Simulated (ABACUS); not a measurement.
# VO2 (C2/m) in ABACUS: notebook

The runs below take VO2 through single point, with PBE.

Program: ABACUS 3.10.1. These are calculated values, not measurements. Logs are shortened: lines on timing, memory, paths and dates and some standing lists are left out, and cuts for length are marked.

## 1. Starting point

It takes space group C2/m (No. 12, monoclinic). The conventional cell has a = 5.024 Å, b = 3.067 Å, c = 5.048 Å, α = 90.00°, β = 107.92°, γ = 90.00°. V (site symmetry 2/m) has 6 O at 1.89 to 2.02 Å as nearest neighbours. O (site symmetry m) has 3 V at 1.89 to 2.02 Å as nearest neighbours.

The cell comes from a database or a generator and needn't be the stable form of this composition.

## 2. Single point, PBE

Contents of INPUT:

```
INPUT_PARAMETERS
suffix              VO2
calculation         scf
basis_type          lcao
pseudo_dir          ./
orbital_dir         ./
symmetry            1
dft_functional      pbe
ecutwfc             100
pseudo_rcut         7
nspin               1
nbands              17
ks_solver           genelpa
smearing_method     fd
smearing_sigma      0.00367493
scf_thr             1e-07
scf_nmax            100
mixing_type         broyden
mixing_beta         0.7
cal_force           1
cal_stress          1
out_mul             1
out_chg             1
out_pot             2
out_elf             1
```

Contents of STRU:

```
ATOMIC_SPECIES
V 50.9415 V.upf
O 15.9990 O.upf

NUMERICAL_ORBITAL
V_confined-atom_7au_3s2p2d1f.orb
O_confined-atom_6au_2s2p1d.orb

LATTICE_CONSTANT
1.8897261246

LATTICE_VECTORS
2.5120750000 -1.5335970000 0.0000000000
2.5120750000 1.5335970000 0.0000000000
-1.5529080000 0.0000000000 4.8032290000

ATOMIC_POSITIONS
Direct

V
0.0
1
0.0000000000 0.0000000000 0.0000000000 1 1 1

O
0.0
2
0.2616710000 0.2616710000 0.7989200000 1 1 1
0.7383290000 0.7383290000 0.2010800000 1 1 1
```

Contents of KPT:

```
K_POINTS
0
Gamma
6 6 4 0 0 0
```

Potentials or basis: PseudoDojo NC SR 0.4.1 PBE standard, DZP LCAO (the cutoffs set its grid).

On the command line:

```bash
> OMP_NUM_THREADS=1 mpirun -np 4 abacus > log
```

running log:

```text
ABACUS v3.10.1

               Atomic-orbital Based Ab-initio Computation at UStc

 ------------------------------------------------------------------------------------

 READING GENERAL INFORMATION
                           global_out_dir = OUT.VO2/
                           global_in_card = INPUT
                               pseudo_dir = ./
                              orbital_dir = ./
                                    DSIZE = 4
                                    GSIZE = 1

 READING UNITCELL INFORMATION
                                    ntype = 2
                  lattice constant (Bohr) = 1.88973
              lattice constant (Angstrom) = 1

 READING ATOM TYPE 1
                               atom label = V
                      L=0, number of zeta = 3
                      L=1, number of zeta = 2
                      L=2, number of zeta = 2
                      L=3, number of zeta = 1
             number of atom for this type = 1

 READING ATOM TYPE 2
                               atom label = O
                      L=0, number of zeta = 2
                      L=1, number of zeta = 2
                      L=2, number of zeta = 1
             number of atom for this type = 2

                        TOTAL ATOM NUMBER = 3
DIRECT COORDINATES
    atom                   x                   y                   z     mag                  vx                  vy                  vz
taud_V1            0.0000000000        0.0000000000        0.0000000000  0.0000        0.0000000000        0.0000000000        0.0000000000
taud_O1            0.2616710000        0.2616710000        0.7989200000  0.0000        0.0000000000        0.0000000000        0.0000000000
taud_O2            0.7383290000        0.7383290000        0.2010800000  0.0000        0.0000000000        0.0000000000        0.0000000000

                          Volume (Bohr^3) = 249.749
                             Volume (A^3) = 37.0089

 Lattice vectors: (Cartesian coordinate: in unit of a_0)
             +2.51207             -1.5336                  +0
             +2.51207             +1.5336                  +0
             -1.55291                  +0            +4.80323
 Reciprocal vectors: (Cartesian coordinate: in unit of 2 pi/a_0)
            +0.199039           -0.326031          +0.0643502
            +0.199039           +0.326031          +0.0643502
                   -0                  -0           +0.208193
 The esolver type has been set to : ksdft_lcao

                PAO radial cut off (Bohr) = 7

 Read in pseudopotential file is V.upf
                     pseudopotential type = NC
[... 215 lines left out ...]
              searching radius is (Bohr)) = 17.4
         searching radius unit is (Bohr)) = 1.89
                         PeriodicBoundary = 1
                        Radius(unit:lat0) = 9.21
                                   glayer = [ 5, 5, 3 ]
                             glayer_minus = [ 4, 4, 2 ]

Find the coordinate range of the input atom(unit:lat0).
                                  min_tau = [ -23.2, -12.3, -9.61 ]
                                  max_tau = [ 26.6, 12.3, 13.4 ]
                                BoxNumber = [ 9, 9, 5 ]

 SETUP EXTENDED REAL SPACE GRID FOR GRID INTEGRATION
                          real space grid = [ 36, 36, 64 ]
                 big cell numbers in grid = [ 9, 9, 16 ]
             meshcell numbers in big cell = [ 4, 4, 4 ]
                        extended fft grid = [ 13, 13, 13 ]
                dimension of extened grid = [ 36, 36, 43 ]
                            UnitCellTotal = 75
              Atom number in sub-FFT-grid = 3
    Local orbitals number in sub-FFT-grid = 52
                                ParaV.nnr = 25606
                                 init_chg = atomic

 LCAO ALGORITHM --------------- ION=   1  ELEC=   1--------------------------------

 Density error is 0.155257125123
----------------------------------------------------------
     Energy           Rydberg                 eV
----------------------------------------------------------
 E_KohnSham     -213.1074697178      -2899.4758745249
 E_Harris       -217.5793037407      -2960.3182977469
 E_Fermi        0.6717930047         9.1402127407
----------------------------------------------------------
[... 135 lines left out ...]
 Density error is 2.08523207049e-08
----------------------------------------------------------
     Energy           Rydberg                 eV
----------------------------------------------------------
 E_KohnSham     -213.8967329951      -2910.2143523175
 E_KS(sigma->0) -213.8952293988      -2910.1938948410
 E_Harris       -213.8967333632      -2910.2143573258
 E_band         -22.5518903950       -306.8342100433
 E_one_elec     -132.6952845135      -1805.4119671153
 E_Hartree      75.7858145685        1031.1189057035
 E_xc           -39.3427800043       -535.2859832190
 E_Ewald        -117.6414758533      -1600.5943927338
 E_entropy(-TS) -0.0030071925        -0.0409149528
 E_descf        0.0000000000         0.0000000000
 E_exx          0.0000000000         0.0000000000
 E_Fermi        0.5717227509         7.7786870888
----------------------------------------------------------

 charge density convergence is achieved
 final etot is -2910.2143523 eV
 EFERMI = 7.7786870888 eV
The vacuum level is 13.75499781 eV

 STATE ENERGY(eV) AND OCCUPATIONS    NSPIN == 1
 1/47 kpoint (Cartesian) = 0.0000 0.0000 0.0000 (1059 pws)
       1       -58.2466      0.0138889
       2       -32.0857      0.0138889
       3       -31.9682      0.0138889
       4       -31.8345      0.0138889
       5       -12.1168      0.0138889
       6       -10.2335      0.0138889
[... 9 lines left out ...]
      16        11.0376    6.85784e-31
[... 82 lines left out ...]
       4       -31.8092      0.0555556
       5       -11.2865      0.0555556
       6       -10.6066      0.0555556
[... 9 lines left out ...]
      16        10.4012    9.24093e-25
      17        10.9852    7.82833e-30

[... levels at 41 further k points ...]

 correction force for each atom along direction 1 is -2.55958e-14
 correction force for each atom along direction 2 is 1.53812e-15
 correction force for each atom along direction 3 is 1.23449e-14
------------------------------------------------------------------------------------------
 TOTAL-FORCE (eV/Angstrom)
------------------------------------------------------------------------------------------
                        V1         0.0000000000         0.0000000000         0.0000000000
                        O1         0.3277704466         0.0000000000         0.2213041402
                        O2        -0.3277704466         0.0000000000        -0.2213041402
------------------------------------------------------------------------------------------

----------------------------------------------------------------
 TOTAL-STRESS (KBAR)
----------------------------------------------------------------
       -67.5253562010         0.0000000000       -26.8049341890
         0.0000000000      -165.0737845849        -0.0000000000
       -26.8049341890         0.0000000000       -14.6284909012
----------------------------------------------------------------
 TOTAL-PRESSURE: -82.409211 KBAR

 --------------------------------------------
 !FINAL_ETOT_IS -2910.2143523174649999 eV
 --------------------------------------------
```

stdout:

```text
ABACUS v3.10.1

               Atomic-orbital Based Ab-initio Computation at UStc

%%%%%%%%%%%%%%%%%%%%%%%%%%%%%%%%%%%%%%%%%%%%%%%%%%%%%%%%%%%%%%%%%%%%%%%%%%%%%%%%%%%%%%%%%%%%%%%%%%%%%%%%%
 Warning: the number of valence electrons in pseudopotential > 5 for V: [Ar] 3d3 4s2
[... 40 lines left out ...]
 TOTAL-STRESS (KBAR)
----------------------------------------------------------------
       -67.5253562010         0.0000000000       -26.8049341890
         0.0000000000      -165.0737845849        -0.0000000000
       -26.8049341890         0.0000000000       -14.6284909012
----------------------------------------------------------------
 TOTAL-PRESSURE: -82.409211 KBAR
```

mulliken.txt:

```text
 0
CALCULATE THE MULLIkEN ANALYSIS FOR EACH ATOM
 Total charge:	25
Decomposed Mulliken populations
0                              Zeta of V              Spin 1
[... 28 lines left out ...]

fz^3                                   0              0.0266
fxz^2                                  0              0.0312
fyz^2                                  0              0.0223
fzx^2-zy^2                             0              0.0486
fxyz                                   0              0.0499
fx^3-3*xy^2                            0              0.0434
f3yx^2-y^3                             0              0.0322
SUM OVER M                                            0.2542
SUM OVER M+Zeta                                       0.2542

SUM OVER M+Zeta+L                                    12.0283

Total Charge on atom:                  V             12.0283
[... 53 lines left out ...]
SUM OVER M+Zeta+L                                     6.4859

Total Charge on atom:                  O              6.4859
```

It took 17 s on 4 MPI ranks of AMD EPYC (Zen 3), shared host; peak memory 0.4 GiB.

Results:

```yaml
Free_energy: -2910.2144 eV
Pressure: -8.2 GPa
Largest_force: 0.395 eV/Å
Band_gap_on_the_k_mesh: none (metal or under the smearing width)
Mulliken_charges: V +0.97; O -0.49 e
```

Forces on the atoms (eV/Å):
```
V    0.000  0.000  0.000
O    0.328  0.000  0.221
O   -0.328  0.000 -0.221
```

Levels at points of the mesh, in eV from the Fermi level:
```
           k point  band 9  band 10  band 11  band 12  band 13  band 14  band 15  band 16
(0.00, 0.00, 0.00)   -6.01    -2.59    -2.48    -2.37    -0.48    -0.42     1.29     3.26
(0.50, 0.00, 0.00)   -5.10    -4.35    -3.53    -3.08     0.10     0.24     0.61     2.65
(0.50, 0.50, 0.00)   -4.95    -3.99    -3.97    -2.97    -0.30     0.32     0.68     3.23
(0.00, 0.00, 0.50)   -5.65    -3.40    -2.63    -2.51    -0.47    -0.41     1.27     3.27
(0.50, 0.00, 0.50)   -5.21    -3.88    -3.60    -2.85    -0.07     0.23     0.61     2.72
(0.50, 0.50, 0.50)   -4.75    -4.37    -3.91    -3.19    -0.13     0.32     0.68     3.18
```

Caveat: the k mesh is coarse (spacing up to 0.41 Å⁻¹), so the values aren't converged; the atomic orbitals were generated for these runs and aren't a published set; Mulliken charges move with the basis; the basis of atomic orbitals isn't converged, which shifts pressures, moduli and gaps; an odd number of electrons without spin polarisation forces a metal; a magnetic or distorted state may lie lower; the run has no spin polarisation; semilocal functionals often make such compounds metallic where correlation or magnetic order opens a gap, which also shifts bond lengths. With open d or f shells a metallic result of PBE can be an artefact of self-interaction; +U or a hybrid may open a gap.

## 3. Single point, PBE, collinear spin, ferromagnetic start

Edit INPUT of step 2 so:

```diff
@@ -10,4 +10,4 @@
 pseudo_rcut         7
-nspin               1
-nbands              17
+nspin               2
+nbands              18
 ks_solver           genelpa
@@ -18,3 +18,3 @@
 mixing_type         broyden
-mixing_beta         0.7
+mixing_beta         0.4
 cal_force           1
@@ -22,4 +22 @@
 out_mul             1
-out_chg             1
-out_pot             2
-out_elf             1
```

Edit STRU of step 2 so:

```diff
@@ -22,3 +22,3 @@
 1
-0.0000000000 0.0000000000 0.0000000000 1 1 1
+0.0000000000 0.0000000000 0.0000000000 1 1 1 mag 2
 
@@ -27,3 +27,3 @@
 2
-0.2616710000 0.2616710000 0.7989200000 1 1 1
-0.7383290000 0.7383290000 0.2010800000 1 1 1
+0.2616710000 0.2616710000 0.7989200000 1 1 1 mag 0
+0.7383290000 0.7383290000 0.2010800000 1 1 1 mag 0
```

KPT is that of step 2.

Potentials or basis: PseudoDojo NC SR 0.4.1 PBE standard, DZP LCAO (the cutoffs set its grid).

On the command line:

```bash
> OMP_NUM_THREADS=1 mpirun -np 4 abacus > log
```

Run time: 44 s. Hardware: 4 MPI ranks of AMD EPYC (Zen 3), shared host; peak memory 0.48 GiB.

It converged, with:

| Item | Value |
| --- | --- |
| Free energy | -2910.4338 eV |
| Pressure | -6.7 GPa |
| Largest force | 0.434 eV/Å |
| Band gap on the k mesh | none (metal or under the smearing width) |
| Net moment | 1.00 μB per cell |
| Absolute moment | 1.24 μB per cell |
| Site moments | V +1.18; O -0.09 μB |
| Mulliken charges | V +0.98; O -0.49 e |

Forces in eV/Å, atoms in the order of the input:
```
V    0.000  0.000  0.000
O    0.230  0.000  0.367
O   -0.230  0.000 -0.367
```

Stress tensor (GPa, compression positive):
```
 -6.80   0.00  -1.86
  0.00 -10.74   0.00
 -1.86   0.00  -2.49
```

Levels at points of the mesh, in eV from the Fermi level:
Spin up:
```
           k point  band 10  band 11  band 12  band 13  band 14  band 15  band 16  band 17
(0.00, 0.00, 0.00)    -2.14    -2.05    -1.92    -0.67    -0.55     1.13     3.54     3.90
(0.50, 0.00, 0.00)    -4.03    -3.11    -2.65    -0.20     0.18     0.52     2.88     3.79
(0.50, 0.50, 0.00)    -3.68    -3.56    -2.53    -0.60     0.25     0.61     3.41     3.48
(0.00, 0.00, 0.50)    -2.96    -2.18    -2.08    -0.67    -0.54     1.14     3.55     3.92
(0.50, 0.00, 0.50)    -3.57    -3.19    -2.42    -0.28     0.08     0.50     2.97     3.83
(0.50, 0.50, 0.50)    -4.08    -3.48    -2.76    -0.43     0.25     0.62     3.25     3.44
```
Spin down:
```
           k point  band 9  band 10  band 11  band 12  band 13  band 14  band 15  band 16
(0.00, 0.00, 0.00)   -5.50    -2.24    -2.13    -2.02     0.49     0.77     2.42     3.95
(0.50, 0.00, 0.00)   -4.70    -3.87    -3.16    -2.72     1.02     1.44     1.82     3.41
(0.50, 0.50, 0.00)   -4.55    -3.62    -3.48    -2.61     0.99     1.29     1.59     3.98
(0.00, 0.00, 0.50)   -5.13    -3.05    -2.28    -2.17     0.50     0.79     2.37     3.96
(0.50, 0.00, 0.50)   -4.73    -3.39    -3.24    -2.50     0.83     1.44     1.84     3.48
(0.50, 0.50, 0.50)   -4.38    -3.88    -3.54    -2.83     1.13     1.29     1.61     3.91
```

Caveat: the k mesh is coarse (spacing up to 0.41 Å⁻¹), so the values aren't converged; the atomic orbitals were generated for these runs and aren't a published set; Mulliken charges move with the basis; the basis of atomic orbitals isn't converged, which shifts pressures, moduli and gaps; semilocal functionals often make such compounds metallic where correlation or magnetic order opens a gap, which also shifts bond lengths. With open d or f shells a metallic result of PBE can be an artefact of self-interaction; +U or a hybrid may open a gap.

## 4. Single point, PBE, collinear spin, ferromagnetic start

Edit INPUT of step 3 so:

```diff
@@ -11,3 +11,3 @@
 nspin               2
-nbands              18
+nbands              19
 ks_solver           genelpa
```

Edit STRU of step 3 so:

```diff
@@ -22,3 +22,3 @@
 1
-0.0000000000 0.0000000000 0.0000000000 1 1 1 mag 2
+0.0000000000 0.0000000000 0.0000000000 1 1 1 mag 3.5
```

KPT is that of step 3.

On the command line:

```bash
> OMP_NUM_THREADS=1 mpirun -np 4 abacus > log
```

Run time: 49 s. Hardware: 4 MPI ranks of AMD EPYC (Zen 3), shared host; peak memory 0.48 GiB.

The run converged. Its results:

- Free energy: -2910.4338 eV
- Pressure: -6.7 GPa
- Largest force: 0.434 eV/Å
- Band gap on the k mesh: none (metal or under the smearing width)
- Net moment: 1.00 μB per cell
- Absolute moment: 1.24 μB per cell
- Site moments: V +1.18; O -0.09 μB
- Mulliken charges: V +0.98; O -0.49 e

Forces on the atoms (eV/Å):
```
V    0.000  0.000  0.000
O    0.230  0.000  0.367
O   -0.230  0.000 -0.367
```

Stress tensor (GPa, compression positive):
```
 -6.80   0.00  -1.86
  0.00 -10.74   0.00
 -1.86   0.00  -2.49
```

Levels at points of the mesh, in eV from the Fermi level:
Spin up:
```
           k point  band 11  band 12  band 13  band 14  band 15  band 16
(0.00, 0.00, 0.00)    -2.05    -1.92    -0.67    -0.55     1.13     3.54
(0.50, 0.00, 0.00)    -3.11    -2.65    -0.20     0.18     0.52     2.88
(0.50, 0.50, 0.00)    -3.56    -2.53    -0.60     0.25     0.61     3.41
(0.00, 0.00, 0.50)    -2.18    -2.08    -0.67    -0.54     1.14     3.55
(0.50, 0.00, 0.50)    -3.19    -2.42    -0.28     0.08     0.50     2.97
(0.50, 0.50, 0.50)    -3.48    -2.76    -0.43     0.25     0.62     3.25
```
Spin down:
| k point | band 9 | band 10 | band 11 | band 12 | band 13 | band 14 | band 15 | band 16 |
| --- | --- | --- | --- | --- | --- | --- | --- | --- |
| (0.00, 0.00, 0.00) | -5.50 | -2.24 | -2.13 | -2.02 | 0.49 | 0.77 | 2.42 | 3.95 |
| (0.50, 0.00, 0.00) | -4.70 | -3.87 | -3.16 | -2.72 | 1.02 | 1.44 | 1.82 | 3.41 |
| (0.50, 0.50, 0.00) | -4.55 | -3.62 | -3.48 | -2.61 | 0.99 | 1.29 | 1.59 | 3.98 |
| (0.00, 0.00, 0.50) | -5.13 | -3.05 | -2.28 | -2.17 | 0.50 | 0.79 | 2.37 | 3.96 |
| (0.50, 0.00, 0.50) | -4.73 | -3.39 | -3.24 | -2.50 | 0.83 | 1.44 | 1.84 | 3.48 |
| (0.50, 0.50, 0.50) | -4.38 | -3.88 | -3.54 | -2.83 | 1.13 | 1.29 | 1.61 | 3.91 |

Caveat: the k mesh is coarse (spacing up to 0.41 Å⁻¹), so the values aren't converged; the atomic orbitals were generated for these runs and aren't a published set; Mulliken charges move with the basis; the basis of atomic orbitals isn't converged, which shifts pressures, moduli and gaps; semilocal functionals often make such compounds metallic where correlation or magnetic order opens a gap, which also shifts bond lengths.

(Continued in part 2 of 2.)
